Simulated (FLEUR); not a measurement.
# MnPt (P4/mmm) in FLEUR: notebook

The runs below take MnPt through equation of state, with PBEsol.

Everything below comes from runs of FLEUR MaX-R8.1 (later development tree). Logs are shortened: lines on timing, memory, paths and dates and some standing lists are left out, and cuts for length are marked.

**1. The structure**

Symmetry: P4/mmm, No. 123, tetragonal system. Conventional cell: a = 2.830 Å, b = 2.830 Å, c = 3.660 Å, α = 90.00°, β = 90.00°, γ = 90.00°. Pt (site symmetry 4/mmm) has 8 Mn at 2.71 Å and 4 Pt at 2.83 Å as nearest neighbours. Mn (site symmetry 4/mmm) has 8 Pt at 2.71 Å and 4 Mn at 2.83 Å as nearest neighbours.

**2. Equation of state, PBEsol, collinear spin, ferromagnetic start, 13.78 Å³/atom (volume scaled by 0.94)**

inp.xml

```xml
<?xml version="1.0" encoding="UTF-8" standalone="no"?>
<fleurInput fleurInputVersion="0.39">
   <comment>
      MnPt                                                                                                
   </comment>
   <calculationSetup>
      <cutoffs Kmax="4.88" Gmax="15.1" GmaxXC="15.1" numbands="0"/>
      <scfLoop itmax="60" minDistance="0.00001" maxIterBroyd="15" imix="Anderson" alpha="0.05" precondParam="0.0" spinf="2.0" sdNocoIR="T"/>
      <coreElectrons ctail="T" frcor="F" kcrel="0" coretail_lmax="0"/>
      <xcFunctional name="PBEs" relativisticCorrections="F"/>
      <magnetism jspins="2"/>
      <soc l_soc="F" theta="0.0" phi="0.0" spav="F"/>
      <expertModes spex="0" secvar="F"/>
      <geometryOptimization l_f="F" forcealpha="1.0" forcemix="BFGS" epsdisp="0.0005" epsforce="0.0002"/>
      <ldaU l_linMix="F" mixParam="0.05" spinf="1.0"/>
   </calculationSetup>
   <cell>
      <bzIntegration valenceElectrons="33.0" mode="hist" fermiSmearingEnergy="0.00183747">
         <kPointListSelection listName="default-1"/>
         <!-- k-points included here -->
         <xi:include xmlns:xi="http://www.w3.org/2001/XInclude" href="kpts.xml"> </xi:include>
      </bzIntegration>
      <!-- symmetry operations included here -->
      <xi:include xmlns:xi="http://www.w3.org/2001/XInclude" href="sym.xml"> </xi:include>
      <bulkLattice scale="0.9795861087">
         <bravaisMatrix>
            <row-1>    5.3479249326179996     0.0000000000000000     0.0000000000000000</row-1>
            <row-2>    0.0000000000000000     5.3479249326179996     0.0000000000000000</row-2>
            <row-3>    0.0000000000000000     0.0000000000000000     6.9163976160359999</row-3>
         </bravaisMatrix>
      </bulkLattice>
   </cell>
   <atomSpecies>
      <species name="Platinum (Pt)" element="Pt" atomicNumber="78">
         <mtSphere radius="2.4" gridPoints="819" logIncrement="0.016"/>
         <atomicCutoffs lmax="10" lnonsphr="10"/>
         <electronConfig flipSpins="F">
            <coreConfig>(1s1/2) (2s1/2) (2p1/2) (2p3/2) (3s1/2) (3p1/2) (3p3/2) (4s1/2) (3d3/2) (3d5/2) (4p1/2) (4p3/2) (4d3/2) (4d5/2) (4f5/2) (4f7/2)</coreConfig>
            <valenceConfig>(5s1/2) (5p1/2) (5p3/2) (6s1/2) (5d3/2) (5d5/2)</valenceConfig>
            <stateOccupation state="(6s1/2)" spinUp="0.500000" spinDown="0.500000"/>
            <stateOccupation state="(5d3/2)" spinUp="1.800000" spinDown="1.800000"/>
            <stateOccupation state="(5d5/2)" spinUp="2.700000" spinDown="2.700000"/>
         </electronConfig>
         <energyParameters s="6" p="6" d="5" f="5"/>
         <lo type="SCLO" l="0" n="5" eDeriv="0"/>
         <lo type="SCLO" l="1" n="5" eDeriv="0"/>
         <lo type="SCLO" l="1" n="5" eDeriv="1"/>
         <lo type="SCLO" l="2" n="5" eDeriv="2"/>
         <lo type="SCLO" l="3" n="5" eDeriv="2"/>
      </species>
      <species name="Manganese 4.000" element="Mn" atomicNumber="25">
         <mtSphere radius="2.01" gridPoints="685" logIncrement="0.018"/>
         <atomicCutoffs lmax="8" lnonsphr="8"/>
         <electronConfig flipSpins="F">
            <coreConfig>(1s1/2) (2s1/2) (2p1/2) (2p3/2)</coreConfig>
            <valenceConfig>(3s1/2) (3p1/2) (3p3/2) (4s1/2) (3d3/2) (3d5/2)</valenceConfig>
            <stateOccupation state="(3d3/2)" spinUp="1.5" spinDown="0.5"/>
            <stateOccupation state="(3d5/2)" spinUp="3.0" spinDown="0.0"/>
         </electronConfig>
         <energyParameters s="4" p="4" d="3" f="4"/>
         <lo type="SCLO" l="0" n="3" eDeriv="0"/>
         <lo type="SCLO" l="1" n="3" eDeriv="0"/>
         <lo type="SCLO" l="1" n="3" eDeriv="1"/>
         <lo type="SCLO" l="2" n="3" eDeriv="2"/>
         <lo type="SCLO" l="3" n="4" eDeriv="2"/>
      </species>
   </atomSpecies>
   <atomGroups>
      <atomGroup species="Platinum (Pt)">
         <relPos label="                   1">1.000/2.000 1.000/2.000 1.000/2.000</relPos>
         <force calculate="T" relaxXYZ="TTT"/>
      </atomGroup>
      <atomGroup species="Manganese 4.000">
         <relPos label="                   2">.0000000000 .0000000000 .0000000000</relPos>
         <force calculate="T" relaxXYZ="TTT"/>
      </atomGroup>
   </atomGroups>
   <output dos="F" band="F" slice="F">
      <checks vchk="F" cdinf="F"/>
      <bandDOS minEnergy="-.5*Htr" maxEnergy="0.5*Htr" sigma="0.015" storeEVData="T"/>
      <vacuumDOS vacdos="F" integ="F" star="F" nstars="0" locx1="0.0" locy1="0.0" locx2="0.0" locy2="0.0" nstm="0" tworkf="0.0"/>
      <unfoldingBand unfoldBand="F" supercellX="1" supercellY="1" supercellZ="1"/>
      <plotting iplot="0" polar="F">
         <plot TwoD="T" vec1="  1.0  0.0  0.0" vec2="  0.0  1.0  0.0" vec3="  0.0  0.0  1.0" zero="  0.0  0.0  0.0" file="plot"/>
      </plotting>
      <chargeDensitySlicing numkpt="0" minEigenval="0.0" maxEigenval="0.0" nnne="0" pallst="F"/>
      <specialOutput eonly="F"/>
      <moessbauerParams electricFieldGradient="T" isomerShift="T" coreHyperfine="T" valenceHyperfine="T"/>
      <magneticCircularDichroism mcd="F" energyLo="-10.0" energyUp="0.0"/>
   </output>
  <!-- We include the file relax.xml here to enable relaxations (see documentation) -->
  <xi:include xmlns:xi="http://www.w3.org/2001/XInclude" href="relax.xml"> <xi:fallback/> </xi:include>
</fleurInput>
```

Potentials or basis: all-electron, FLAPW.

On the command line:

```console
inpgen -f crystal.txt -profile fastHighL
# inp.xml edited to the form shown
fleur_MPI
```

Log:

```text
Welcome to FLEUR        (www.flapw.de)
      MaX-Release 8.1          (www.max-centre.eu)

 ========== k-point set info ==========
 Selected k-point list: default-1
 k-point list type: mesh
 9 x 9 x 7
 Number of k points: 60

 ------------Calculation Setup---------------------------
 Number of MPI-tasks      :            1
 Number of PE/node        :            1
 Number of OMP-threads    :            1
 Most efficient MPI parallelization for:
           1           2           3           4           5           6          10          12          15          20          30          60
 Additional eigenvalue parallelization possible
 Number of basis functions:          449
 Approximate size of matrices (H+S) per k-point:         0.003 GB
 --------------------------------------------------------
 Iteration:     1   Distance:      28.18175342 me/bohr^3
 Iteration:     2   Distance:      17.27004293 me/bohr^3
 Iteration:     3   Distance:      10.57092251 me/bohr^3
 Iteration:     4   Distance:       7.06899492 me/bohr^3
 Iteration:     5   Distance:       4.30723005 me/bohr^3
 Iteration:     6   Distance:       4.09365998 me/bohr^3
 Iteration:     7   Distance:       1.73348113 me/bohr^3
 Iteration:     8   Distance:       1.43982435 me/bohr^3
 Iteration:     9   Distance:       0.54470256 me/bohr^3
 Iteration:    10   Distance:       0.52953082 me/bohr^3
[... 5 lines left out ...]
 Iteration:    16   Distance:       0.01013204 me/bohr^3
 Iteration:    17   Distance:       0.00665255 me/bohr^3
 Iteration:    18   Distance:       0.00232031 me/bohr^3
 Iteration:    19   Distance:       0.00071830 me/bohr^3
 Iteration:    20   Distance:       0.00062081 me/bohr^3
 Iteration:    21   Distance:       0.00024068 me/bohr^3
 Iteration:    22   Distance:       0.00012272 me/bohr^3
 Iteration:    23   Distance:       0.00005317 me/bohr^3
 Iteration:    24   Distance:       0.00004384 me/bohr^3
 Iteration:    25   Distance:       0.00000865 me/bohr^3

 ********************************************************************
 Run finished successfully
 Stop message:
   all done
 ********************************************************************
```

Run time: 3.5 min. Hardware: 1 thread of Arm Neoverse V1, shared host; peak memory 0.1 GiB.

Results:

```
Free energy                                           : -533320.1831 eV
Band gap on the k mesh                                : none (metal or under the smearing width)
Net moment                                            : 3.92 μB per cell
Site moments                                          : Pt +0.35; Mn +3.34 μB
Valence electrons inside the program's atomic spheres : Pt 16.26; Mn 12.91 (radii Pt 2.4, Mn 2.01 bohr)
```

**3. Equation of state, PBEsol, collinear spin, ferromagnetic start, 14.07 Å³/atom (volume scaled by 0.96)**

inp.xml, as its differences from that of step 2:

```diff
@@ -24,3 +24,3 @@
       <xi:include xmlns:xi="http://www.w3.org/2001/XInclude" href="sym.xml"> </xi:include>
-      <bulkLattice scale="0.9795861087">
+      <bulkLattice scale="0.9864848297">
          <bravaisMatrix>
```

Potentials or basis: all-electron, FLAPW.

On the command line:

```console
inpgen -f crystal.txt -profile fastHighL
# inp.xml edited to the form shown
fleur_MPI
```

It took 3.5 min on 1 thread of Arm Neoverse V1, shared host; peak memory 0.1 GiB.

The run converged. Its results:

| Quantity | Value |
| --- | --- |
| Free energy | -533320.2006 eV |
| Band gap on the k mesh | none (metal or under the smearing width) |
| Net moment | 3.99 μB per cell |
| Site moments | Pt +0.36; Mn +3.41 μB |
| Valence electrons inside the program's atomic spheres | Pt 16.23; Mn 12.89 (radii Pt 2.4, Mn 2.01 bohr) |

**4. Equation of state, PBEsol, collinear spin, ferromagnetic start, 14.36 Å³/atom (volume scaled by 0.98)**

inp.xml, as its differences from that of step 3:

```diff
@@ -24,3 +24,3 @@
       <xi:include xmlns:xi="http://www.w3.org/2001/XInclude" href="sym.xml"> </xi:include>
-      <bulkLattice scale="0.9864848297">
+      <bulkLattice scale="0.9932883884">
          <bravaisMatrix>
```

On the command line:

```console
inpgen -f crystal.txt -profile fastHighL
# inp.xml edited to the form shown
fleur_MPI
```

It took 3.9 min on 1 thread of Arm Neoverse V1, shared host; peak memory 0.1 GiB.

It converged, with:

| Property | Result |
| --- | --- |
| Free energy | -533320.2038 eV |
| Band gap on the k mesh | none (metal or under the smearing width) |
| Net moment | 4.06 μB per cell |
| Site moments | Pt +0.35; Mn +3.47 μB |
| Valence electrons inside the program's atomic spheres | Pt 16.20; Mn 12.88 (radii Pt 2.4, Mn 2.01 bohr) |

**5. Equation of state, PBEsol, collinear spin, ferromagnetic start, 14.66 Å³/atom**

inp.xml, as its differences from that of step 4:

```diff
@@ -24,3 +24,3 @@
       <xi:include xmlns:xi="http://www.w3.org/2001/XInclude" href="sym.xml"> </xi:include>
-      <bulkLattice scale="0.9932883884">
+      <bulkLattice scale="1.0000000000">
          <bravaisMatrix>
```

On the command line:

```console
inpgen -f crystal.txt -profile fastHighL
# inp.xml edited to the form shown
fleur_MPI
```

It took 4 min on 1 thread of Arm Neoverse V1, shared host; peak memory 0.1 GiB.

It converged, with:

- Free energy: -533320.1945 eV
- Band gap on the k mesh: none (metal or under the smearing width)
- Net moment: 4.14 μB per cell
- Site moments: Pt +0.35; Mn +3.53 μB
- Valence electrons inside the program's atomic spheres: Pt 16.18; Mn 12.86 (radii Pt 2.4, Mn 2.01 bohr)

**6. Equation of state, PBEsol, collinear spin, ferromagnetic start, 14.95 Å³/atom (volume scaled by 1.02)**

inp.xml, as its differences from that of step 5:

```diff
@@ -24,3 +24,3 @@
       <xi:include xmlns:xi="http://www.w3.org/2001/XInclude" href="sym.xml"> </xi:include>
-      <bulkLattice scale="1.0000000000">
+      <bulkLattice scale="1.0066227096">
          <bravaisMatrix>
```

Potentials or basis: all-electron, FLAPW.

On the command line:

```console
inpgen -f crystal.txt -profile fastHighL
# inp.xml edited to the form shown
fleur_MPI
```

It took 3.7 min on 1 thread of Arm Neoverse V1, shared host; peak memory 0.1 GiB.

The run converged. Its results:

```yaml
Free_energy: -533320.1743 eV
Band_gap_on_the_k_mesh: none (metal or under the smearing width)
Net_moment: 4.21 μB per cell
Site_moments: Pt +0.36; Mn +3.59 μB
Valence_electrons_inside_the_program's_atomic_spheres: Pt 16.16; Mn 12.85 (radii Pt 2.4, Mn 2.01 bohr)
```

**7. Equation of state, PBEsol, collinear spin, ferromagnetic start, 15.24 Å³/atom (volume scaled by 1.04)**

inp.xml, as its differences from that of step 6:

```diff
@@ -24,3 +24,3 @@
       <xi:include xmlns:xi="http://www.w3.org/2001/XInclude" href="sym.xml"> </xi:include>
-      <bulkLattice scale="1.0066227096">
+      <bulkLattice scale="1.0131594038">
          <bravaisMatrix>
```

On the command line:

```console
inpgen -f crystal.txt -profile fastHighL
# inp.xml edited to the form shown
fleur_MPI
```

It took 4.1 min on 1 thread of Arm Neoverse V1, shared host; peak memory 0.1 GiB.

Results (log left out):

| Item | Value |
| --- | --- |
| Free energy | -533320.1442 eV |
| Band gap on the k mesh | none (metal or under the smearing width) |
| Net moment | 4.27 μB per cell |
| Site moments | Pt +0.35; Mn +3.64 μB |
| Valence electrons inside the program's atomic spheres | Pt 16.14; Mn 12.83 (radii Pt 2.4, Mn 2.01 bohr) |

**8. Equation of state, PBEsol, collinear spin, ferromagnetic start, 15.54 Å³/atom (volume scaled by 1.06)**

inp.xml, as its differences from that of step 7:

```diff
@@ -24,3 +24,3 @@
       <xi:include xmlns:xi="http://www.w3.org/2001/XInclude" href="sym.xml"> </xi:include>
-      <bulkLattice scale="1.0131594038">
+      <bulkLattice scale="1.0196128224">
          <bravaisMatrix>
```

On the command line:

```console
inpgen -f crystal.txt -profile fastHighL
# inp.xml edited to the form shown
fleur_MPI
```

Wall time 4.2 min (1 thread of Arm Neoverse V1, shared host); peak memory 0.1 GiB.

Results (log left out):

- Free energy: -533320.1047 eV
- Band gap on the k mesh: none (metal or under the smearing width)
- Net moment: 4.31 μB per cell
- Site moments: Pt +0.35; Mn +3.68 μB
- Valence electrons inside the program's atomic spheres: Pt 16.12; Mn 12.82 (radii Pt 2.4, Mn 2.01 bohr)

**9. Equation of state, PBEsol, collinear spin, program default start**

Potentials or basis: all-electron, FLAPW.

This step only gathers the single runs of the series.

What came out:

```
Equilibrium volume                        : 14.29 Å³/atom
Bulk modulus at fixed shape and positions : 171 GPa
Pressure derivative of the bulk modulus   : 4.5 (rough: it moves with the points fitted)
```

Energy against volume, from the lowest point:
| volume (Å³/atom) | energy (meV/atom) |
| --- | --- |
| 13.777 | 10.35 |
| 14.070 | 1.60 |
| 14.363 | 0.00 |
| 14.656 | 4.67 |
| 14.949 | 14.76 |
| 15.243 | 29.84 |
| 15.536 | 49.54 |

Caveat: the cell was scaled at fixed shape and fractional positions, which overstates the stiffness of a crystal with free parameters, most of all of layers and chains.
